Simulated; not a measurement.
## One structure, 3 elements: ZnCu, ZnAg, ZnAu

Plane-wave DFT with scalar-relativistic PAW potentials, cutoff 420 eV, Γ-centred meshes chosen by cell and gap, Gaussian smearing with energies taken to zero width. Every cell was relaxed (cell and atoms) in a run of its own, within the symmetry of its start. Functional: PBE.

All members share space group Pm-3m and the same sites; only the element on one set of sites changes (Cu, Ag, Au). Members needn't be the stable form of their composition. Energies over the elements, where given, are against the elements' standard states in the same functional (H₂, N₂, O₂ and halogens uncorrected, Hg as a solid). The first member:

Space group Pm-3m (No. 221). a = 2.964 Å, b = 2.964 Å, c = 2.964 Å, α = 90.00°, β = 90.00°, γ = 90.00°
| atom | site | symmetry | x | y | z |
| --- | --- | --- | --- | --- | --- |
| Zn | 1b | m-3m | 0.5000 | 0.5000 | 0.5000 |
| Cu | 1a | m-3m | 0.0000 | 0.0000 | 0.0000 |

How do size, gap and binding change down the group?

```csv
compound,V (Å³/atom),a (Å),energy over elements (eV/atom)
ZnCu,13.01,2.964,-0.092
ZnAg,16.11,3.182,-0.050
ZnAu,16.18,3.187,-0.211
```

Over the series the volume grows at each step down the group; all are metallic on the mesh; binding against the elements is strongest for Au. Au is hardly larger than Ag here (16.18 against 16.11 Å³/atom), as one expects from the lanthanide contraction and relativistic shrinking of 6s.

Spin-orbit coupling is left out, which matters for the bands of heavy elements.

Cost: 7 timed runs behind this needed 4.6 to 35 s of wall time each (median 10 s), on one thread of Arm Neoverse V1 (where recorded). Some hosts were shared with other jobs. The program was a development build.
